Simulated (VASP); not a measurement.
A run of VASP 6.6.1:

The input INCAR:

```
SYSTEM = RuN2
PREC     = Accurate       ! precision mode
ENCUT    = 520            ! plane-wave cutoff, eV
EDIFF    = 1E-6           ! SCF threshold, eV
ISMEAR   = 0              ! smearing method
SIGMA    = 0.05           ! smearing width, eV
LREAL    = .FALSE.        ! projectors in reciprocal space
LASPH    = .TRUE.         ! aspherical terms in the spheres
NELM     = 100            ! most SCF steps
ALGO     = Fast           ! electronic algorithm
ISIF     = 2              ! what is computed and relaxed
LWAVE    = .FALSE.        ! write WAVECAR
LCHARG   = .FALSE.        ! write CHGCAR
GGA      = PS             ! functional
NBANDS   = 33             ! bands
```

KPOINTS

```
Automatic mesh
0
G
  7 6 10
  0 0 0
```

File POSCAR:

```
RuN2
1.0
    4.1132220000      0.0000000000      0.0000000000
    0.0000000000      4.9313010000      0.0000000000
    0.0000000000      0.0000000000      2.7170920000
Ru N
2 4
Direct
    0.5000000000      0.5000000000      0.5000000000
    0.0000000000      0.0000000000      0.0000000000
    0.8793930000      0.5911570000      0.0000000000
    0.6206070000      0.0911570000      0.5000000000
    0.1206070000      0.4088430000      0.0000000000
    0.3793930000      0.9088430000      0.5000000000
```

Potentials or basis: VASP PAW PBE potentials, release 54 (Ru_pv, N).

Launch:

```bash
$ cat potpaw_PBE.54/Ru_pv/POTCAR potpaw_PBE.54/N/POTCAR > POTCAR
$ mpirun -np 1 vasp_std > vasp.out
```

Hardware: 1 thread of AMD EPYC 7571 (shared host).

**Question.** How long does it take, and how much memory?

**Answer.** Run time: 5.1 min on 1 thread of AMD EPYC 7571, with other jobs on the host, peak memory 0.23 GiB. Counts: scf iterations 15, k points 96.
